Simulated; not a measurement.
# GeSe₂: how the energy converges with the cutoff

GeSe₂, I-42d, a = 5.937 Å, c = 9.571 Å. This isn't the usual stable structure of the compound. The program: PBE, PAW, cutoff varied, Γ-centred 6×6×6 mesh on 6 atoms, Gaussian smearing 0.02 eV; no spin polarisation. Single points at one geometry, the cutoff alone changed; ΔE is the energy at zero smearing over the run at 850 eV (runs within 0.3 meV/atom of it are left out). The runs up to 380 eV lie under the cutoff recommended for these PAW datasets.

```tsv
cutoff (eV)	ΔE (meV/atom)
150	25921.31
200	4845.40
250	688.45
300	62.03
350	4.31
380	1.47
420	?
460	0.49
```

Assume ΔE falls exponentially with the cutoff, fit y = ln ΔE against x, the cutoff in eV, to the other rows, and predict the missing value.

y = 10.163, 8.486, 6.534, 4.128, 1.461, 0.385, -0.713. Means x = 298.6, y = 4.3491; Σ(Δx)² = 69486, ΣΔxΔy = -2666; the slope is their ratio. y = 15.81 − 0.03837 x, a factor of ten per 60 eV. At 420 eV this gives ΔE = 0.74 meV/atom. The run gave 0.85, a ratio of 0.87. Between neighbouring rows the decay runs from a factor of ten per 43 eV to one per 168 eV, so one exponential is only a rough guide.

Cost: 12 of the runs behind this (PBE single point; inputs of 6 atoms) took 8.3 to 62 s of wall time each (median 23 s), on one thread of Intel Xeon Platinum 8259CL (Skylake/Cascade Lake). The hosts were shared with other jobs. The program was a development build.
